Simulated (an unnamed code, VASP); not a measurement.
BN: VASP beside the unnamed code

```
B N
1.0
     2.50356    0.00000    0.00000
    -1.25178    2.16815    0.00000
     0.00000    0.00000    4.14205
B N
2 2
Direct
  0.66667 0.33333 0.00038
  0.33333 0.66667 0.50038
  0.66667 0.33333 0.37462
  0.33333 0.66667 0.87462
```

Alike in both runs: functional r2SCAN; dispersion D3(BJ); k mesh 10 × 10 × 6; occupations gaussian, width 0.05 eV; no spin polarisation.

The unnamed code relaxed the structure, and its values are those at the end. VASP's run is a single point on that final structure, the one shown.

|  | VASP | unnamed code |
| --- | --- | --- |
| version | VASP 6.6.1 | unnamed code |
| potentials or method | VASP PAW PBE potentials, release 64 (B, N) | scalar-relativistic, plane waves, PAW |
| plane-wave cutoff (eV) | 520 | 500 |
| valence electrons in the cell | 16 | 16 |

The unnamed code gave:

| Item | Value |
| --- | --- |
| gap on the k mesh at the Fermi level (eV) | 5.87 |
| least direct gap on the mesh (eV) | 9.24 |
| pressure (GPa) | 17.4 |

Question: What did VASP give for the same quantities?

Answer: gap on the k mesh at the Fermi level (eV): 5.83; least direct gap on the mesh (eV): 9.21; pressure (GPa): 18.7.

The unnamed code warned: «dispersion_damping_borrowed».

Caveats: so large a pressure means that the cell lies far from this level's equilibrium, or that cutoff or potentials fall short (VASP); the potentials were made for another functional, which shifts forces and pressure (VASP). A k mesh can miss the band edges. r2SCAN opens gaps a little over a GGA but as a rule still falls short of measured ones.

Time and hardware:

|  | VASP | unnamed code |
| --- | --- | --- |
| wall time | not given | 20 s |
| run on | 1 core | 1 thread |
| processor | Intel Xeon Platinum 8488C (Sapphire Rapids) | Intel Xeon Platinum 8488C (Sapphire Rapids) |
| launch command | `mpirun -np 1 vasp_std > vasp.out` | `dft run input.yaml --threads 1 --pin off --max-ram 2560MiB --backend cpu --events-out ev --progress --plain --runs-dir out` |

Each run was timed once on a shared host, so it is rough. The unnamed code's time covers its whole relaxation, of 4 steps. The unnamed code was a development build. These times show the scale of the cost.
